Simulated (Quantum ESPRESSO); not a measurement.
# SiC (Moissanite 3C) (F-43m) in Quantum ESPRESSO: further runs, part 2 of 3

Quantum ESPRESSO 7.5.

### Step 3. Phonons, PBE+D3(BJ)

pw.in

```
&CONTROL
  calculation = 'scf'
  prefix = 'pwscf'
  outdir = './tmp'
  pseudo_dir = './pseudo'
  tprnfor = .true.
  tstress = .true.
  disk_io = 'low'
/
&SYSTEM
  ibrav = 0
  nat = 2
  ntyp = 2
  ecutwfc = 82
  nbnd = 9
  occupations = 'smearing'
  smearing = 'fd'
  degauss = 0.00367493
  vdw_corr = 'grimme-d3'
  dftd3_version = 4
  dftd3_threebody = .false.
/
&ELECTRONS
  conv_thr = 4d-10
  electron_maxstep = 120
  mixing_beta = 0.5
/
ATOMIC_SPECIES
Si    28.0850 Si.upf
C     12.0110 C.upf
CELL_PARAMETERS angstrom
   0.0000000000    2.1790000000    2.1790000000
   2.1790000000    0.0000000000    2.1790000000
   2.1790000000    2.1790000000    0.0000000000
ATOMIC_POSITIONS crystal
Si     0.0000000000    0.0000000000    0.0000000000
C      0.7500000000    0.7500000000    0.7500000000
K_POINTS automatic
6 6 6 1 1 1
```

relax.in

```
&CONTROL
  calculation = 'vc-relax'
  prefix = 'pwscf'
  outdir = './tmp'
  pseudo_dir = './pseudo'
  tprnfor = .true.
  tstress = .true.
  disk_io = 'low'
  nstep = 40
  forc_conv_thr = 0.0001
  etot_conv_thr = 1d-06
/
&SYSTEM
  ibrav = 0
  nat = 2
  ntyp = 2
  ecutwfc = 82
  nbnd = 9
  occupations = 'smearing'
  smearing = 'fd'
  degauss = 0.00367493
  vdw_corr = 'grimme-d3'
  dftd3_version = 4
  dftd3_threebody = .false.
/
&ELECTRONS
  conv_thr = 4d-10
  electron_maxstep = 120
  mixing_beta = 0.5
/
&IONS
  ion_dynamics = 'bfgs'
/
&CELL
  cell_dynamics = 'bfgs'
  press = 0
  press_conv_thr = 0.2
/
ATOMIC_SPECIES
Si    28.0850 Si.upf
C     12.0110 C.upf
CELL_PARAMETERS angstrom
   0.0000000000    2.1790000000    2.1790000000
   2.1790000000    0.0000000000    2.1790000000
   2.1790000000    2.1790000000    0.0000000000
ATOMIC_POSITIONS crystal
Si     0.0000000000    0.0000000000    0.0000000000
C      0.7500000000    0.7500000000    0.7500000000
K_POINTS automatic
6 6 6 1 1 1
```

scf2.in

```
&CONTROL
  calculation = 'scf'
  prefix = 'pwscf'
  outdir = './tmp'
  pseudo_dir = './pseudo'
  tprnfor = .true.
  tstress = .true.
  disk_io = 'low'
/
&SYSTEM
  ibrav = 0
  nat = 2
  ntyp = 2
  ecutwfc = 82
  nbnd = 9
  occupations = 'fixed'
  vdw_corr = 'grimme-d3'
  dftd3_version = 4
  dftd3_threebody = .false.
/
&ELECTRONS
  conv_thr = 1d-13
  electron_maxstep = 120
  mixing_beta = 0.5
  startingpot = 'file'
  startingwfc = 'file'
/
ATOMIC_SPECIES
Si    28.0850 Si.upf
C     12.0110 C.upf
CELL_PARAMETERS angstrom
   0.0000000000    2.1741843432    2.1741843432
   2.1741843432    0.0000000000    2.1741843432
   2.1741843432    2.1741843432    0.0000000000
ATOMIC_POSITIONS crystal
Si     0.0000000000    0.0000000000    0.0000000000
C      0.7500000000    0.7500000000    0.7500000000
K_POINTS automatic
6 6 6 1 1 1
```

d3hess.in

```
&INPUT
  prefix = 'pwscf'
  outdir = './tmp'
  step = 0.001
/
```

ph.in

```
phonons of SiC
&INPUTPH
  prefix = 'pwscf'
  outdir = './tmp'
  tr2_ph = 1d-16
  fildyn = 'dyn'
  niter_ph = 60
  alpha_mix(1) = 0.7
  epsil = .true.
/
0.0000000000 0.0000000000 0.0000000000
```

dynmat.in

```
&INPUT
  fildyn = 'dyn'
  asr = 'crystal'
  lperm = .true.
  filout = 'dynmat.disp'
  fileig = 'dynmat.eig'
/
```

dynmat_lo.in

```
&INPUT
  fildyn = 'dyn'
  asr = 'crystal'
  filout = 'dynmat_lo.disp'
  fileig = 'dynmat_lo.eig'
  q(1) = 0
  q(2) = 0
  q(3) = 1
/
```

Potentials or basis: PseudoDojo 0.4.1 SR PBE standard.

Run with:

```sh
OMP_NUM_THREADS=1 pw.x -in pw.in > pw.out
OMP_NUM_THREADS=1 pw.x -in relax.in > relax.out
OMP_NUM_THREADS=1 pw.x -in scf2.in > scf2.out
OMP_NUM_THREADS=1 d3hess.x -in d3hess.in > d3hess.out
OMP_NUM_THREADS=1 ph.x -in ph.in > ph.out
OMP_NUM_THREADS=1 dynmat.x -in dynmat.in > dynmat.out
OMP_NUM_THREADS=1 dynmat.x -in dynmat_lo.in > dynmat_lo.out
```

pw.out:

```text
This program is part of the open-source Quantum ESPRESSO suite
     for quantum simulation of materials; please cite
[... 9 lines left out ...]
     --------------------
     sticks:   dense  smooth     PW     G-vecs:    dense   smooth      PW
     Sum         769     769    241                14067    14067    2421

     Using Slab Decomposition

     bravais-lattice index     =            0
     lattice parameter (alat)  =       5.8233  a.u.
     unit-cell volume          =     139.6363 (a.u.)^3
     number of atoms/cell      =            2
     number of atomic types    =            2
     number of electrons       =         8.00
     number of Kohn-Sham states=            9
     kinetic-energy cutoff     =      82.0000  Ry
     charge density cutoff     =     328.0000  Ry
     scf convergence threshold =      4.0E-10
     mixing beta               =       0.5000
     number of iterations used =            8  plain     mixing
     Exchange-correlation= PBE
                           (   1   4   3   4   0   0   0)

     celldm(1)=   5.823326  celldm(2)=   0.000000  celldm(3)=   0.000000
     celldm(4)=   0.000000  celldm(5)=   0.000000  celldm(6)=   0.000000

     crystal axes: (cart. coord. in units of alat)
               a(1) = (   0.000000   0.707107   0.707107 )
               a(2) = (   0.707107   0.000000   0.707107 )
               a(3) = (   0.707107   0.707107   0.000000 )

     reciprocal axes: (cart. coord. in units 2 pi/alat)
               b(1) = ( -0.707107  0.707107  0.707107 )
               b(2) = (  0.707107 -0.707107  0.707107 )
               b(3) = (  0.707107  0.707107 -0.707107 )
[... 90 lines left out ...]

     Dense  grid:    14067 G-vectors     FFT dimensions: (  36,  36,  36)

     Initial potential from superposition of free atoms

     starting charge       7.9993, renormalised to       8.0000
     Starting wfcs are    8 randomized atomic wfcs +    1 random wfcs

     Self-consistent Calculation

     iteration #  1     ecut=    82.00 Ry     beta= 0.50
     Davidson diagonalization with overlap
     ethr =  1.00E-02,  avg # of iterations =  5.9

     total energy              =     -20.47665649 Ry
     estimated scf accuracy    <       0.43923558 Ry
[... 50 lines left out ...]
     iteration #  9     ecut=    82.00 Ry     beta= 0.50
     Davidson diagonalization with overlap
     ethr =  1.46E-11,  avg # of iterations =  2.8

     End of self-consistent calculation

          k = 0.0589 0.0589 0.0589 (  1777 PWs)   bands (ev):

    -5.7783   8.7668   9.3993   9.3993  15.9617  16.9570  16.9822  16.9822
    23.2820
[... 73 lines left out ...]
    -1.1399   2.0585   5.8234   6.4086  11.3319  14.3183  23.0173  23.0331
    23.9873

          k =-0.5303 0.1768-0.0589 (  1744 PWs)   bands (ev):

    -2.1506   3.1774   5.5697   6.5779  13.0889  16.1762  19.7937  21.8166
    23.3920

          k =-0.4125 0.0589 0.0589 (  1747 PWs)   bands (ev):
[... 51 lines left out ...]
    -2.0257   1.4795   6.4049   7.9802  14.6450  17.2305  18.0434  20.6661
    24.1730

     the Fermi energy is    10.3612 ev

!    total energy              =     -20.58435104 Ry
     estimated scf accuracy    <          1.5E-10 Ry
     smearing contrib. (-TS)   =      -0.00000000 Ry
     internal energy E=F+TS    =     -20.58435104 Ry

     The total energy is F=E-TS. E is the sum of the following terms:
     one-electron contribution =       5.61537793 Ry
     hartree contribution      =       2.33367910 Ry
     xc contribution           =      -7.55792393 Ry
     ewald contribution        =     -20.93122177 Ry
     DFT-D3 Dispersion         =      -0.04426238 Ry

     convergence has been achieved in   9 iterations

     Forces acting on atoms (cartesian axes, Ry/au):

     atom    1 type  1   force =     0.00000000   -0.00000000   -0.00000000
     atom    2 type  2   force =    -0.00000000    0.00000000    0.00000000

     Total force =     0.000000     Total SCF correction =     0.000000

     Computing stress (Cartesian axis) and pressure

          total   stress  (Ry/bohr**3)                   (kbar)     P=      -14.52
  -0.00009872   0.00000000  -0.00000000          -14.52        0.00       -0.00
   0.00000000  -0.00009872  -0.00000000            0.00      -14.52       -0.00
  -0.00000000  -0.00000000  -0.00009872           -0.00       -0.00      -14.52

=------------------------------------------------------------------------------=
   JOB DONE.
=------------------------------------------------------------------------------=
```

relax.out:

```text
This program is part of the open-source Quantum ESPRESSO suite
     for quantum simulation of materials; please cite
[... 9 lines left out ...]
     --------------------
     sticks:   dense  smooth     PW     G-vecs:    dense   smooth      PW
     Sum         769     769    241                14067    14067    2421
[... 1251 lines left out ...]
  -0.00000043   0.00000000   0.00000000           -0.06        0.00        0.00
   0.00000000  -0.00000043   0.00000000            0.00       -0.06        0.00
   0.00000000   0.00000000  -0.00000043            0.00        0.00       -0.06

=------------------------------------------------------------------------------=
   JOB DONE.
=------------------------------------------------------------------------------=
```

What came out:

```
Free energy                                             : -280.0649 eV
Relaxed volume                                          : 10.28 Å³/atom
Relaxed cell                                            : a = 3.075 Å, b = 3.075 Å, c = 3.075 Å, α = 60.00°, β = 60.00°, γ = 60.00°
Space group after relaxing (to 0.05 Å)                  : F-43m (No. 216)
Pressure after relaxing                                 : 0.0 GPa
Electronic dielectric tensor (diagonal)                 : 6.91
Born charges (mean of the diagonal)                     : Si +2.70; C -2.71 e
Highest phonon frequency at Γ, LO-TO splitting left out : 796 cm⁻¹
Static dielectric tensor (diagonal)                     : 10.19
```

Step by step:
```csv
step,energy change (eV),largest force (eV/Å),pressure (GPa),volume (Å³)
1,0.0000,0.0000,-1.45,20.69
2,-0.0006,0.0000,0.17,20.54
3,-0.0006,0.0000,0.00,20.56
```

Final structure:
```
CELL_PARAMETERS angstrom
0.00000 2.17418 2.17418
2.17418 0.00000 2.17418
2.17418 2.17418 0.00000
ATOMIC_POSITIONS crystal
Si 0.00000 0.00000 0.00000
C 0.75000 0.75000 0.75000
```

Phonon frequencies in cm⁻¹ (negative: imaginary):
| q point | frequencies |
| --- | --- |
| (0.000, 0.000, 0.000) | 1 1 1 796 796 796 |

Electronic dielectric tensor:
```
6.91 0.00 0.00
0.00 6.91 0.00
0.00 0.00 6.91
```

Born effective charge tensors (e):
atom 1, Si
```
2.70 0.00 0.00
0.00 2.70 0.00
0.00 0.00 2.70
```
atom 2, C
```
-2.71  0.00  0.00
 0.00 -2.71  0.00
 0.00  0.00 -2.71
```

Optical modes at Γ, degenerate ones joined, polar ones without the macroscopic field:
| cm⁻¹ | components | symmetry | active in | IR intensity, summed ((D/Å)²/amu) |
| --- | --- | --- | --- | --- |
| 796 | 3 | T2 | IR and Raman | 60.22 |

Zone-centre frequencies without and with the macroscopic field along z (cm⁻¹):
|  | optical modes in rising order |
| --- | --- |
| without | 796 796 796 |
| with the field | 796 796 967 |

Static dielectric tensor, electrons and zone-centre modes:
```
10.19  0.00  0.00
 0.00 10.19  0.00
 0.00  0.00 10.19
```

(Part 2 of 3 ends here.)
